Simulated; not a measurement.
Computed with an electronic-structure code, not measured. Plane-wave DFT: an element X is put into a periodic supercell of the crystal below and the atoms relax. X is one of the candidates, and is told by the neutral defect's formation energy over the elements (uncorrected), its moments where the run had spin, and its relaxed neighbours, eight at most.

```
cell
1.0
     3.1138    0.0000    0.0000
    -1.5569    2.6966    0.0000
     0.0000    0.0000    4.9836
Al N
2 2
Direct
  0.6667 0.3333 0.4990
  0.3333 0.6667 0.9990
  0.6667 0.3333 0.8810
  0.3333 0.6667 0.3810
```

| quantity | value |
| --- | --- |
| host atoms in supercell | 36 |
| functional | PBEsol |
| wave cutoff | 420 eV |
| k mesh | 2, 2, 2 |
| k shift | 0.5, 0.5, 0.5 mesh steps |
| gaussian smearing | 0.02 eV |
| start displacement | 0 angstrom |
| electrons started on | no chosen atoms |
| candidate elements | Mg, Ti, Mn, Fe, Sr, In |
| found formation energy | 3.589 eV |
| found largest move from host sites | 0.208 angstrom |

```tsv
supercell vector	supercell times a (host cell vectors)	supercell times b (host cell vectors)	supercell times c (host cell vectors)
A	2	1	-1
B	-1	-2	-1
C	-1	1	-1
```

| change element | change kind | change place a (host cell vectors) | change place b (host cell vectors) | change place c (host cell vectors) |
| --- | --- | --- | --- | --- |
| X | on Al | -0.3333 | -0.6667 | -0.501 |

```tsv
found neighbour element	found neighbour distance (angstrom)
N	2.081
N	2.081
N	2.081
N	2.105
```

Q: Which element is X?

A: In.

Caveats: the atoms kept the symmetry of the start, so a distorted state could lie lower; the supercell is small.

Cost: 4 timed runs behind this (inputs of 4 to 36 atoms) took 1.1 to 14 s of wall time each, on 8 threads of Arm Neoverse V1. Among them: PBEsol single point (36 atoms), 1.4 s; PBEsol cell relaxation (4 atoms), 2.6 s; PBEsol relaxation (36 atoms), 14 s. Launch command: `dft run input.yaml --threads 8 --pin off --max-ram 16384MiB --backend cpu --events-out ev --progress --plain --runs-dir out`. Each time covers all that its run computed. The machines were shared, and the program was a development build.
